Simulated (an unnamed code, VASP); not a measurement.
## GeSe: VASP beside the unnamed code

```xyz
2
Lattice="0.1207 2.7583 2.7583 2.7583 0.1207 2.7583 2.8790 2.8790 0.0000" Properties=species:S:1:pos:R:3 pbc="T T T"
Ge    0.0000    0.0000    0.0000
Se    2.8790    2.8790    2.7583
```

Change from the starting cell: strain +0.0875 x Voigt [0, 0, 0, 0, 0, 1], atoms carried along.

Alike in both runs: task single point; functional LDA; k mesh 10 × 10 × 10; occupations gaussian, width 0.03 eV; no spin polarisation.

```csv
,VASP,unnamed code
version,VASP 6.6.1,unnamed code
potentials or method,"VASP PAW LDA potentials, release 64 (Ge_d, Se)","scalar-relativistic, plane waves, PAW"
plane-wave cutoff (eV),520,420
valence electrons in the cell,20,30
```

```tsv
	VASP	unnamed code	unnamed code less VASP
gap on the k mesh at the Fermi level (eV)	none	none	-
pressure (GPa)	0.1	0.0	-0.09
largest component of the traceless stress (GPa)	2.63	2.66	+0.023
```

A gap of «none» marks a metal or a gap that the smearing closes. The two sets of potentials don't hold the same shells in valence.
